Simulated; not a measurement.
# Calculated Zr-91 NMR of the central transition for ZrO₂

Cell: a measured structure from the Crystallography Open Database (COD), its atoms then relaxed with PBE in this cell.

Space group P4_2/nmc:1 (No. 137); a = 3.5961, c = 5.1770 Å.

```csv
site,Wyckoff,site symmetry,x,y,z
Zr,2a,-4m2,0.0000,0.0000,0.0000
O,4d,2mm.,0.0000,0.5000,0.2012
```

One atom of each set is listed.

The numbers come from a DFT calculation (PBE, plane waves and PAW, scalar-relativistic, 420 eV cutoff, Γ-centred 8×8×6 k-points, Fermi–Dirac smearing 0.02 eV).

Zr-91 has I = 5/2 and Q = -176.0 mb (Pyykkö 2018); at 18.8 T its Larmor frequency is ν₀ = 74.7 MHz. Only the quadrupole interaction is simulated: positions count from each site's isotropic chemical shift, and shift anisotropy, dipolar and J coupling are left out.

Question: Simulate the second-order pattern (static powder, Gaussian broadening 7 kHz) of site Zr (8 O at 2.08–2.37 Å).

Answer: The calculation gives C_Q = -22.2 MHz and η = 0.00, so ν_Q = 3.34 MHz and the centre of gravity lies at -532 ppm (-39.7 kHz).

```tsv
offset (kHz)	height
-145.3	0
-137.8	19
-130.3	100
-122.8	67
-115.3	49
-107.8	40
-100.3	36
-92.8	33
-85.3	30
-77.8	29
-70.3	28
-62.7	27
-55.2	26
-47.7	25
-40.2	25
-32.7	25
-25.2	24
-17.7	24
-10.2	24
-2.7	23
4.8	19
12.3	20
19.8	21
27.3	22
34.8	23
42.3	25
49.8	29
57.3	34
64.8	47
72.3	71
79.8	14
87.3	0
```

An axis of threefold or higher order runs through Zr, so V_zz lies along it and η is zero.

At this cell the PBE pressure is 6 GPa, so with PBE the cell would grow if it were relaxed. Without spin–orbit coupling (the program notes it for Zr) the gradients can shift by some per cent, and by up to a factor of two, as the program warns.

The run behind this (6 atoms in its input) took 12 s of wall time on one thread of Intel Xeon 6975P-C (Granite Rapids), with a peak memory of 0.51 GiB. Command: `dft run input.yaml --threads 1 --pin off --max-ram 3072MiB --backend cpu --events-out ev --progress --plain --runs-dir out`. The host was shared, and the program was a development build.
